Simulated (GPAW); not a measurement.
AlP: single point with PBE

The system is AlP.

```
CELL_PARAMETERS angstrom
0.00000 2.72550 2.72550
2.72550 0.00000 2.72550
2.72550 2.72550 0.00000
ATOMIC_POSITIONS crystal
P 0.75000 0.75000 0.75000
Al 0.00000 0.00000 0.00000
```

| Property | Result |
| --- | --- |
| Program | GPAW 26.7.0 |
| Task | single point |
| Functional | PBE |
| Potentials or basis | GPAW PAW data sets (gpaw-data 1.2.1) |
| Cutoff | 450 eV |
| Basis | pw |
| k mesh | 7 × 7 × 7 |
| Occupations | fermi-dirac, width 0.05 eV |
| Spin | no spin polarisation |

The pressure is 3.0 GPa and the band gap on the k mesh is 1.70 eV, indirect (least direct gap 3.34 eV).

Levels at points of the mesh, in eV from the valence-band top:
```tsv
k point	band 1	band 2	band 3	band 4	band 5	band 6	band 7
(0.00, 0.00, 0.00)	-11.54	0.00	0.00	0.00	3.34	4.56	4.56
```

It took 3 s on 1 thread of Intel(R) Xeon(R) 6975P-C (Granite Rapids), with other jobs on the host, peak memory 0.13 GiB.

The gap isn't set beside the measured one, since this odd mesh misses points on the zone boundary.

Caveat: the cutoff is short for stress and forces, so pressures can be off by a GPa or more; an odd mesh through Γ misses points on the zone boundary, where band edges often lie.
